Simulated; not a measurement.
Input for the program (plane-wave DFT), YSb:

```yaml
crystal:
  lattice:
    - [0.0, 3.095, 3.095]
    - [3.095, 0.0, 3.095]
    - [3.095, 3.095, 0.0]
  atoms:
    - { symbol: "Y", position: [0.5, 0.5, 0.5] }
    - { symbol: Sb, position: [0.0, 0.0, 0.0] }
basis:
  ecutwfc: 420
kpoints:
  mp_grid: { grid: [4, 4, 4] }
hamiltonian:
  xc: pbe
  dispersion: d4
scf:
  occupations: { method: gaussian, width: 0.1 }
  max_iter: 30
  convergence: { dr2_threshold: "1e-4 eV" }
output:
  forces: true
  stress: true
  eigenvalues: true
```

Command:

```bash
dft run input.yaml --threads 1 --pin off --max-ram 1331MiB --backend cpu --events-out ev --progress --plain --runs-dir out
```

Output, shortened (HF is the Harris–Foulkes energy, dr2 the density residual in eV):

```text
Warning: scf.convergence.dr2_threshold = 1e-4 eV is looser than this run's default, which is 1e-7 eV or tighter. The error in the forces grows as the threshold's square root, so leave the key out unless less accurate forces are enough
Warning: output.stress: scf.convergence.dr2_threshold = 1e-4 eV is looser than the 2e-10 eV advised for a printed stress (1e-10 eV for each atom of the cell: 2). What an SCF threshold leaves in a stress goes as its square root, and in the free energy as the threshold itself …
Pseudopotential: Y, paw, valence charge 11, recommended cutoff 420 eV (normal)
Pseudopotential: Sb, paw, valence charge 15, recommended cutoff 420 eV (normal)
Crystal: 2 atoms, lattice volume = 59.294 Å³
Basis set: ecut = 420 eV, 1139 PW (Γ), exchange–correlation on 60×60×60 points (8 copies of the dense FFT grid, shifted against one another)
Bands: 17, of which v1, the nominal top of the filled ones, is band 13 counted from 1 (12 counted from 0)
Symmetry: 48 space group operations
Space group: Fm-3m (ITA 225), of the structure as read, at distance tolerance 3.9e-5 Å
k-points: 8 of 64
Initial density: superposition of atomic densities, corrected by the library's trained network
SCF iter   1: HF=-10336.266590 eV  Δρ=1.26e-3  dr2=1.46e-3
SCF iter   2: HF=-10336.265250 eV  Δρ=7.00e-4  dr2=3.08e-4
SCF iter   3: F=-10336.265213 eV  HF=-10336.265178 eV  Δρ=3.41e-4  dr2=2.88e-5
SCF iter   4: F=-10336.265217 eV  HF=-10336.265224 eV  Δρ=1.22e-4  dr2=5.32e-6
SCF iter   5: F=-10336.265220 eV  HF=-10336.265221 eV  Δρ=4.62e-5  dr2=8.34e-7
SCF iter   6: F=-10336.265220 eV  HF=-10336.265220 eV  Δρ=9.79e-6  dr2=2.97e-8
SCF 1 converged in 6 iterations: F = -10336.265220 eV  dr2 = 2.97e-8
SCF converged after 6 iterations
Free energy (F): -10336.265220 eV
E sigma→0 (E₀):  -10336.265220 eV
Entropy (-TS):   -0.000000 eV (-0.000 meV/atom)
Fermi energy:    9.904662 eV
--- Forces (eV/Å), atoms counted from 1 ---
  atom   1  Y      0.00000000    -0.00000000     0.00000000
  atom   2  Sb    -0.00000000     0.00000000     0.00000000
--- Stress (GPa, compression-positive) ---
       -1.540700      -0.000000      -0.000000
        0.000000      -1.540700      -0.000000
       -0.000000      -0.000000      -1.540700
  P = ⅓ Tr σ = -1.5407 GPa (-15.407 kbar)
```

Settings here are deliberately varied, not converged.

Wall time of the runs with 2 atoms in the input: PBE single point, 2.4 s; PBE+D4 single point, 2.5 s. They ran on one thread (processor not recorded). Each time covers all that its run computed. The program was a development build.
